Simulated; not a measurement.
## Axial (c/a) deformation path in SnAu

The calculation used DFT PBEsol, scalar-relativistic, plane waves, PAW. Settings: plane waves to 420 eV, k-mesh 12×12×10 (Γ-centred), Gaussian smearing 0.15 eV. Spin–orbit coupling is left out, which can shift energies with elements as heavy as these. No spin polarisation. Energies are free energies at this smearing, counted from the undisturbed cell; pressure is positive in compression.

Zero of the scan (relaxed at this level; with this scan's settings it stands at -0.1 GPa; it needn't be the usual structure):

```
CELL_PARAMETERS angstrom
4.33512 0.00000 0.00000
-2.16756 3.75433 0.00000
0.00000 0.00000 5.55288
ATOMIC_POSITIONS crystal
Sn 0.33333 0.66667 0.25000
Sn 0.66667 0.33333 0.75000
Au 0.00000 0.00000 0.00000
Au 0.00000 0.00000 0.50000
```

At fixed volume and fractional coordinates, lengths along (0.000, 0.000, 1.000) are scaled against those across it; ρ is that ratio over its starting value. The cell is metallic on the mesh throughout.

| ρ | ΔE (meV/atom) | pressure (GPa) |
| --- | --- | --- |
| 0.850 | 154.8 | 4.7 |
| 0.920 | ? | ? |
| 1.000 | 0.0 | -0.1 |
| 1.100 | 27.0 | -0.1 |
| 1.200 | 64.3 | 0.4 |

Q: Give the withheld values.

A: ΔE (meV/atom) at ρ = 0.920: 35.5; pressure (GPa) at ρ = 0.920: 1.4.

Cost: 5 runs of about 1.3 core-minutes in all, on Arm Neoverse V2 (shared hosts).